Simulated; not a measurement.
The system is YSb.

```
Sb Y
1.0
     0.00000    3.09500    3.09500
     3.09500    0.00000    3.09500
     3.09500    3.09500    0.00000
Sb Y
1 1
Direct
  0.00000 0.00000 0.00000
  0.50000 0.50000 0.50000
```

* Program: an electronic-structure code
* Task: relaxation of cell and atoms
* Functional: PBE
* Potentials or basis: all-electron LAPW, scalar-relativistic
* Basis error allowed: 0.001 eV/atom
* k mesh: 8 × 8 × 8
* Occupations: fermi-dirac, width 0.05 eV
* Spin: no spin polarisation
* Hubbard terms: Y d U = 6 eV

At the start: volume 29.65 Å³/atom.

Where does the relaxation end?

Over 4 steps the energy falls by 116.1 meV/atom and the volume is 34.35 Å³/atom (+15.9 %); space group Fm-3m (No. 225, to 0.05 Å).

Step by step:
| step | energy change (eV) | largest force (eV/Å) | volume (Å³) |
| --- | --- | --- | --- |
| 1 | 0.0000 | 0.0000 | 59.29 |
| 2 | -0.2320 | 0.0000 | 68.40 |
| 3 | -0.2322 | 0.0000 | 68.69 |
| 4 | -0.2322 | 0.0000 | 68.69 |

Final structure:
```cif
data_structure
_symmetry_space_group_name_H-M 'P 1'
_symmetry_Int_Tables_number 1
_cell_length_a 4.5970
_cell_length_b 4.5970
_cell_length_c 4.5970
_cell_angle_alpha 60.000
_cell_angle_beta 60.000
_cell_angle_gamma 60.000
_cell_volume 68.69
loop_
_atom_site_label
_atom_site_type_symbol
_atom_site_fract_x
_atom_site_fract_y
_atom_site_fract_z
_atom_site_occupancy
Sb1 Sb 0.00000 0.00000 0.00000 1
Y1 Y 0.50000 0.50000 0.50000 1
```

Caveat: the volume moved by over 15 %; U is the effective U less J, on atomic orbitals that reach past the spheres; the U is typed as a test and isn't derived for this compound.

The PBE+U cell relaxation behind this (2 atoms in its input) took 28 s (wall time) on one thread of Arm Neoverse V2, with a peak memory of 0.34 GiB. The command was `dft run input.yaml --threads 1 --pin off --max-ram 3072MiB --backend cpu --events-out ev --progress --plain --runs-dir out`. The host was shared, and the program was a development build.
